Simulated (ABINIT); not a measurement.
The system is Y2C.

```
Y C
1.0
     1.81242    1.04640    5.98800
    -1.81242    1.04640    5.98800
     0.00000   -2.09280    5.98800
Y C
2 1
Direct
  0.74207 0.74207 0.74207
  0.25793 0.25793 0.25793
  0.00000 0.00000 0.00000
```

- Program: ABINIT 10.8.3 (patched build)
- Task: single point
- Functional: PBE
- Potentials or basis: JTH PAW PBE v2.0
- Cutoff: 517 eV
- k mesh: 9 × 9 × 9
- Occupations: fermi-dirac, width 0.05 eV
- Spin: no spin polarisation

On this cell: pressure -0.3 GPa; largest force 0.350 eV/Å; band gap on the k mesh none (metal or under the smearing width).

The same run follows on a disturbed copy (atoms moved at random, drawn with an rms of 0.05 Å):

```
Y C
1.0
     1.81242    1.04640    5.98800
    -1.81242    1.04640    5.98800
     0.00000   -2.09280    5.98800
Y C
2 1
Direct
  0.75132 0.74347 0.73595
  0.25736 0.26316 0.24844
  0.98704 0.00103 0.00860
```

**Question.** What does the disturbed cell give?

**Answer.** The energy (extrapolated to zero smearing) moves by +12.5 meV/atom; pressure -1.1 GPa; largest force 0.834 eV/Å; band gap on the k mesh none (metal or under the smearing width).

Forces on the atoms (eV/Å):
```
Y   -0.070 -0.064 -0.828
Y    0.012 -0.074  0.738
C    0.058  0.138  0.090
```

Stress tensor (GPa, compression positive):
```
-1.08 -0.03 -0.20
-0.03 -1.19  0.03
-0.20  0.03 -0.95
```

Time and hardware: of two timed runs behind this (PBE single point; inputs of 3 atoms), the shorter took 3.3 min of wall time and the longer 15 min, on one thread of Arm Neoverse V1. Launch command: `abinit run.abi > log 2>&1`. The hosts were shared, so the times are rough.
